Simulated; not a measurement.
## CrSn5S12: course of a relaxation

All numbers below come from DFT PBE, scalar-relativistic, plane waves, PAW. Settings: 420 eV cutoff, 3×3×3 k-mesh, Gaussian smearing of 0.01 eV, collinear spin.

What was changed: Cr on a Sn site (Wyckoff letter a), charge +0, atoms relaxed at the host's cell.

In a supercell of 18 atoms the defect feels its periodic images, and the cell reads as a metal on the mesh, so a level in the gap can't be told from a carrier in the bands.

Command:

```bash
dft run input.yaml --threads 4 --pin off --max-ram 10240MiB --backend cpu --events-out ev --progress --plain --runs-dir out
```

Input:

```yaml
crystal:
  lattice:
    - [3.703124914, -6.4140004978, 0.0]
    - [-3.703124914, 0.0, 6.8276761428]
    - [-5.554687371, -3.2070002489, -6.8276761428]
  atoms:
    - { symbol: Cr, position: [0.6666666667, 0.6666666667, 0.6666666667], spin: 3.0 }
    - { symbol: Sn, position: [0.1666666667, 0.6666666667, 0.6666666667] }
    - { symbol: Sn, position: [0.8333333333, 0.3333333333, 0.3333333333] }
    - { symbol: Sn, position: [0.3333333333, 0.3333333333, 0.3333333333] }
    - { symbol: Sn, position: [0.5, 0.0, 0.0] }
    - { symbol: Sn, position: [0.0, 0.0, 0.0] }
    - { symbol: S, position: [0.424963887, 0.699855548, 0.4834055593] }
    - { symbol: S, position: [0.924963887, 0.699855548, 0.4834055593] }
    - { symbol: S, position: [0.5916305537, 0.3665222147, 0.150072226] }
    - { symbol: S, position: [0.0916305537, 0.3665222147, 0.150072226] }
    - { symbol: S, position: [0.2582972203, 0.0331888814, 0.8167388927] }
    - { symbol: S, position: [0.7582972203, 0.0331888814, 0.8167388927] }
    - { symbol: S, position: [0.7417027797, 0.9668111186, 0.1832611073] }
    - { symbol: S, position: [0.2417027797, 0.9668111186, 0.1832611073] }
    - { symbol: S, position: [0.9083694463, 0.6334777853, 0.849927774] }
    - { symbol: S, position: [0.4083694463, 0.6334777853, 0.849927774] }
    - { symbol: S, position: [0.575036113, 0.300144452, 0.5165944407] }
    - { symbol: S, position: [0.075036113, 0.300144452, 0.5165944407] }
  host:
    lattice:
      - [3.703124914, 0.0, 0.0]
      - [-1.851562457, 3.2070002489, 0.0]
      - [0.0, 0.0, 6.8276761428]
    atoms:
      - { symbol: Sn, position: [0.0, 0.0, 0.0] }
      - { symbol: S, position: [0.3333333333, 0.6666666667, 0.2164499887] }
      - { symbol: S, position: [0.6666666667, 0.3333333333, 0.7835500113] }
basis:
  ecutwfc: 420
  xc_grid: 2
kpoints:
  mp_grid: { grid: [3, 3, 3], shift: [0.0, 0.0, 0.0] }
hamiltonian:
  xc: pbe
scf:
  occupations: { method: gaussian, width: 0.01 }
output:
  forces: true
  stress: false
  eigenvalues: true
  populations: true
  charged_corrections:
    defect_position: [0.66666667, 0.66666667, 0.66666667]
    epsilon: [[16.679, 0.0, 0.0], [0.0, 16.679, 0.0], [0.0, 0.0, 3.6595]]
  write_density: true
  write_potential: true
  elf: true
  volumetric_format: npy
magnetization:
  spin_polarized: true
relax:
  adjacent_minimum: "off"
  f_tol: 0.025
  max_steps: 45
```

F is the free energy.

Steps:

```tsv
step	F − F(1) (eV)	largest force component (eV/Å)
1	0.0000	0.757
2	-0.5757	0.246
3	-0.5701	0.245
4	-0.6129	0.020
```

Relaxed structure:

```cif
data_structure
_symmetry_space_group_name_H-M 'P 1'
_symmetry_Int_Tables_number 1
_cell_length_a 7.4062
_cell_length_b 7.7673
_cell_length_c 9.3678
_cell_angle_alpha 110.976
_cell_angle_beta 90.000
_cell_angle_gamma 103.791
_cell_volume 486.51
loop_
_atom_site_label
_atom_site_type_symbol
_atom_site_fract_x
_atom_site_fract_y
_atom_site_fract_z
_atom_site_occupancy
Cr1 Cr 0.66667 0.66667 0.66667 1
Sn1 Sn 0.16667 0.66667 0.66667 1
Sn2 Sn 0.83295 0.33744 0.33499 1
Sn3 Sn 0.33527 0.33500 0.33413 1
Sn4 Sn 0.50038 0.99590 0.99834 1
Sn5 Sn 0.99807 0.99833 0.99920 1
S1 S 0.43996 0.69654 0.49563 1
S2 S 0.90895 0.69834 0.49666 1
S3 S 0.59181 0.36417 0.14792 1
S4 S 0.09102 0.36690 0.15077 1
S5 S 0.25857 0.03340 0.81742 1
S6 S 0.75176 0.00705 0.80634 1
S7 S 0.74152 0.96917 0.18541 1
S8 S 0.24231 0.96643 0.18256 1
S9 S 0.89337 0.63679 0.83770 1
S10 S 0.42438 0.63500 0.83667 1
S11 S 0.58157 0.32628 0.52700 1
S12 S 0.07477 0.29993 0.51592 1
```

The run converged. It took 4.4 min on 4 threads of Intel(R) Xeon(R) Processor @ 2.50GHz (Skylake/Cascade Lake) (shared host), peak memory 2 GiB.